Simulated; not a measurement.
TaF5 on a (110) slab of GaSb (F-43m (No. 216)), 4 planes, outer planes GaSb (top) and GaSb (bottom), 1 a cell of 53.1 Å², relaxed and still whole (its atoms last):

```xyz
22
Lattice="8.6681 0.0000 0.0000 0.0000 6.1293 0.0000 0.0000 0.0000 27.0873" Properties=species:S:1:pos:R:3 pbc="T T T"
Ga    2.1670    3.0646    8.0000
Ga    6.5011    3.0646    8.0000
Sb    4.3340    1.5323    8.0000
Sb    0.0000    1.5323    8.0000
Ga    4.3340    0.0000   10.1670
Ga    0.0000    0.0000   10.1670
Sb    6.5011    4.5969   10.1670
Sb    2.1670    4.5969   10.1670
Ga    6.4926    3.0167   12.3713
Ga    2.1601    3.2166   12.5609
Sb    0.0406    1.5782   12.3262
Sb    4.2773    1.5833   12.3113
Ga    0.0555   -0.2488   14.2238
Ga    4.2894   -0.1962   14.2486
Sb    2.1779    4.4818   14.9678
Sb    6.4920    4.4940   14.5675
Ta    6.3933    2.4860   16.8699
F     6.3311    1.2111   18.2344
F     7.7535    1.5636   15.8477
F     4.9992    3.5990   17.4607
F     7.7109    3.5782   17.6351
F     5.0770    1.5115   15.7947
```

Level of theory: DFT PBE+D3(BJ), scalar-relativistic, plane waves, PAW. Settings: cutoff 420 eV, Γ-centred mesh 2×3×1 on the computed 22-atom cell, Gaussian smearing of 0.10 eV; no spin polarisation. A dipole correction removes the field between periodic images along c.

It binds with 1.01 eV a molecule against the clean slab and the free molecule (no zero-point or thermal terms); its shortest contact is F–Ga 2.44 Å. Take first-order desorption with no barrier to adsorption, no reaction on the face and an assumed prefactor of 10^13 s⁻¹.

(1) How long does a molecule stay at 573 K?

(2) Where does its peak lie in a desorption experiment heated at 1 K/s?

(3) Is this physisorption or chemisorption?

The clean reference is an ideal cut relaxed in this small cell. Real faces with dangling bonds reconstruct or are passivated, and a lower clean face would weaken the binding, shorten τ and lower T_p.

The molecule may also break up before it leaves, which wasn't tried.

Answers

(1) τ = ν⁻¹·exp(E/k_BT) with k_BT = 0.0494 eV: E/k_BT = 20.5, so τ ≈ 8×10^-5 s. At about one hit a site a second (10⁻⁶ mbar) the coverage is near τ × 1 s⁻¹, so a layer needs roughly 1×10^-2 mbar.

(2) The peak obeys E/(k_B·T_p²) = (ν/β)·exp(−E/k_BT_p). Solving gives T_p ≈ 362 K (E/k_BT_p = 32.3). An error of 0.1 eV in E moves it by about 36 K, and larger molecules have larger prefactors, which lowers it.

(3) The tightest contact, Ta–Sb 3.06 Å, is 0.99 times the sum of covalent radii, and deformation and lateral interaction add up to +0.78 eV. This is chemisorption.

Wall times, where recorded: PBE+D3(BJ) cell relaxation (2 atoms), 2.3 s; PBE+D3(BJ) single point (3 runs, 6 to 22 atoms), 4 to 26 s each; PBE+D3(BJ) relaxation (4 runs, 6 to 22 atoms), 16 s to 21 min each. They ran on 4 threads of various AMD EPYC, Arm Neoverse and Intel Xeon processors. Launch command of the longest: `dft run input.yaml --threads 4 --pin off --max-ram 12288MiB --backend cpu --events-out ev --progress --plain --runs-dir out`. The times give a sense of scale, and aren't a controlled comparison. The hosts were shared, so the times are rough. The program was a development build.
